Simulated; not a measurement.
Here is a calculation.

Contents of input.yaml:

```yaml
crystal:
  lattice:
    - [2.98806613, 0.0, 0.0]
    - [0.0, 2.98806613, 0.0]
    - [0.0, 0.0, 2.98806613]
  atoms:
    - { symbol: Ni, position: [0.0, 0.0, 0.0], spin: 1.0 }
    - { symbol: Ti, position: [0.5, 0.5, 0.5], spin: 1.0 }
hamiltonian:
  xc: lda
  pseudopotentials: { kind: paw }
magnetization:
  spin_polarized: true
kpoints:
  mp_grid: { grid: [9, 9, 9] }
scf:
  occupations: { method: fermi_dirac, width: 0.05 }
output:
  forces: true
  stress: true
  eigenvalues: true
relax:
  f_tol: 0.01
  max_steps: 40
  cell: { stress_tol: 0.05 }
```

Potentials or basis: built-in PAW.

Run with:

```sh
$ dft run input.yaml --threads 2 --pin off --max-ram 5632MiB --backend cpu --events-out ev --progress --plain --runs-dir out
```

Task: What does it give for the relaxed volume?

Result: 12.67 Å³/atom.

Task: What does it give for the band gap on the k mesh?

Result: None (metal or under the smearing width).

Final structure:
```yaml
crystal:
  lattice:
    - [2.93740, 0.00000, 0.00000]
    - [0.00000, 2.93740, 0.00000]
    - [0.00000, 0.00000, 2.93740]
  atoms:
    - { symbol: Ni, position: [0.00000, 0.00000, 0.00000] }
    - { symbol: Ti, position: [0.50000, 0.50000, 0.50000] }
```

Caveat: the PAW data sets come from PBE, with cores solved anew for the run's functional, which leaves a small shift of forces and pressure; the starting moments weren't kept.

Run time: the LDA cell relaxation behind this (2 atoms in its input) took 6.5 s on 2 threads of Arm Neoverse V1, with a peak memory of 0.32 GiB. The host was shared, so the time is rough. The program was a development build.
